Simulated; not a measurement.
## A point defect in WSe2

Method: DFT PBE+D3(BJ), scalar-relativistic, plane waves, PAW. Run with 420 eV cutoff, 2×2×2 k-mesh, Gaussian smearing of 0.01 eV, collinear spin.

Host crystal, relaxed:

```yaml
crystal:
  lattice:
    - [3.27904, 0.00000, 0.00000]
    - [-1.63952, 2.83973, 0.00000]
    - [0.00000, 0.00000, 12.79282]
  atoms:
    - { symbol: W, position: [0.66667, 0.33333, 0.25002] }
    - { symbol: W, position: [0.33333, 0.66667, 0.74998] }
    - { symbol: Se, position: [0.33333, 0.66667, 0.38168] }
    - { symbol: Se, position: [0.66667, 0.33333, 0.88164] }
    - { symbol: Se, position: [0.33333, 0.66667, 0.11836] }
    - { symbol: Se, position: [0.66667, 0.33333, 0.61832] }
```

Supercell of 42 atoms, rows in host cell vectors: -1 -3 0; 3 2 0; 0 0 1. Atoms relax at the host's cell, keeping the symmetry that the supercell leaves at the site. The cell is small, so energies carry finite-size errors of tenths of an eV. The host's Kohn–Sham gap is 0.87 eV. Atoms are taken from and returned to the elements' standard states. Charged cells are corrected for image charges with the computed static dielectric tensor (mean 13.2) and aligned with the host's potential at far atoms (alignment terms reach 0.47 eV). No band-filling term is added, and the Fermi level counts from the host's valence band top.

Spin-orbit coupling is left out, which matters for the bands and energies of heavy elements.

The defect is a foreign atom on a W site at (0.667, 0.333, 0.250) of the host cell.

| charge | E_f at the valence band top (eV) | over the neutral state (eV) | moment (μB) | largest move (Å) | atoms near the site |
| --- | --- | --- | --- | --- | --- |
| +1 | 4.53 | -0.08 | 3.95 | 0.09 | 6 Se at 2.52 Å |
| 0 | 4.61 | 0.00 | 3.00 | 0.10 | 6 Se at 2.52 Å |
| -1 | 5.07 | 0.46 | 2.00 | 0.13 | 6 Se at 2.51 Å |

Among the charges computed the stable one is +1 at the valence band top, changing to 0 at 0.08 eV, changing to -1 at 0.46 eV. In charge +1, 0 the cell has partly filled bands: a level of the defect may be part filled, the carrier may sit in the host's bands, or levels may cross between the k points, so transitions that involve it are doubtful.

Which element is it? Judge by the nearest distance in charge 0 and covalent radii.
A. C
B. Re
C. P
D. Cu
E. Ba

D. The nearest neighbour is Se at 2.52 Å, and the summed covalent radii with Se are 3.35 Å for Ba, 1.96 Å for C, 2.52 Å for Cu, 2.27 Å for P, 2.71 Å for Re, so Cu fits best. Bonds can miss such sums by a tenth of an ångström or more.

Wall-clock times with 42 atoms in the input, where recorded: PBE+D3(BJ) single point, 11 s; PBE+D3(BJ) relaxation (3 runs), 2.7 to 4.1 min each. They ran on 4 threads of Intel Xeon 6975P-C (Granite Rapids). Launch command: `dft run input.yaml --threads 4 --pin off --max-ram 10240MiB --backend cpu --events-out ev --progress --plain --runs-dir out`. Each time covers all that its run computed. The machines were shared, and the program was a development build.
